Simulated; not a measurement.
Runs of the program on FeO. Symmetry: I4/mmm, No. 139, tetragonal system. Conventional cell: a = 3.204 Å, b = 3.204 Å, c = 4.167 Å, α = 90.00°, β = 90.00°, γ = 90.00°. Fe (site symmetry 4/mmm) is surrounded by 6 O at 2.08 to 2.27 Å. O (site symmetry 4/mmm) has 6 Fe at 2.08 to 2.27 Å as nearest neighbours. The cell comes from a database or a generator and needn't be the stable form of this composition.

| spin | fixed moment (μB) | k mesh | gap on the mesh (eV) | pressure (GPa) | moment (μB) |
| --- | --- | --- | --- | --- | --- |
| collinear, ferromagnetic start | 3.0 | 10 × 10 × 10 | - | -17.6 | 3.00 |
| collinear, ferromagnetic start | 4.5 | 10 × 10 × 10 | - | (b) | 4.50 |
| off | - | 12 × 12 × 12 | none | -29.8 | - |
| collinear, ferromagnetic start | 2.2 | 10 × 10 × 10 | - | -22.9 | 2.20 |
| collinear, ferromagnetic start | - | 12 × 12 × 12 | none | (a) | 4.00 |

Alike in all rows: task single point; level PBE; potentials or basis built-in PAW; cell as given; cutoff (eV) 420; smearing fermi-dirac 0.05 eV.

Fill in the values left out.

(a) -8.7; (b) 1.0.

Caveats: a cell with one magnetic atom can't hold antiferromagnetic order, which such compounds often take (some runs); the total moment is fixed, so each spin has its own Fermi level (some runs); the thresholds are loose for stress (some runs); semilocal functionals often make such compounds metallic where correlation or magnetic order opens a gap, which also shifts bond lengths (some runs); the pressure on the cell as given is tens of GPa (some runs).

A gap of «none» marks a metal or a gap under the smearing width.

Time and hardware: 5 timed runs behind this (PBE single point; inputs of 2 atoms) needed 1.7 to 6.3 s of wall time each (median 4.2 s), on 2 threads of Arm Neoverse V1. Launch command: `dft run input.yaml --threads 2 --pin off --max-ram 5632MiB --backend cpu --events-out ev --progress --plain --runs-dir out`. The hosts were shared with other jobs. The program was a development build.
